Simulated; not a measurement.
## Compressing LiHg: a fit and a missing row

LiHg, Pm-3m, a = 3.295 Å. The structure is a COD entry; whether it is the stable form wasn't checked. The program: r2SCAN, PAW, 500 eV, Γ-centred 12×12×12 mesh on 2 atoms, Gaussian smearing 0.10 eV; no spin polarisation. Symmetry fixes shape and atoms, so the cell is only scaled; pressure is positive in compression.

```
V (Å³/atom) P (GPa)
     16.812     2.69
     17.348        ?
     17.885     0.00
     18.421    -1.00
     18.958    -1.77
```

Q: Take V0 = 17.885 Å³/atom, fit the third-order Birch–Murnaghan form to the other rows, and predict the missing pressure.

A: With the Eulerian strain f = ½[(V0/V)^(2/3) − 1] and y = P/[3f(1 + 2f)^(5/2)], the form is the line y = B0 + 1.5 B0 (B0′ − 4) f. Rows (f, y): 0.02105, 38.4; -0.00975, 35.9; -0.01905, 34.1. Means f = -0.002583, y = 36.133; Σ(Δf)² = 0.0008810, ΣΔfΔy = 0.08872; the slope is their ratio. y = 36.39 + 100.7 f GPa, so B0 = 36.4 GPa and B0′ = 4 + 2 × (100.7)/(3 × 36.39) = 5.84. At V = 17.348, f = 0.01027, y = 37.42 and P = 1.21 GPa. The run gave 1.22 GPa, so the fit is 0.01 GPa too low, within the rms miss on the fitted rows (0.01 GPa).

Spin–orbit coupling is left out, which can shift energies with elements as heavy as these.

Wall time of the runs with 2 atoms in the input, where recorded: r2SCAN single point (4 runs), 5.6 to 7.7 s each; r2SCAN cell relaxation, 26 s. They ran on one thread (processor not recorded). Each time covers all that its run computed. The program was a development build.
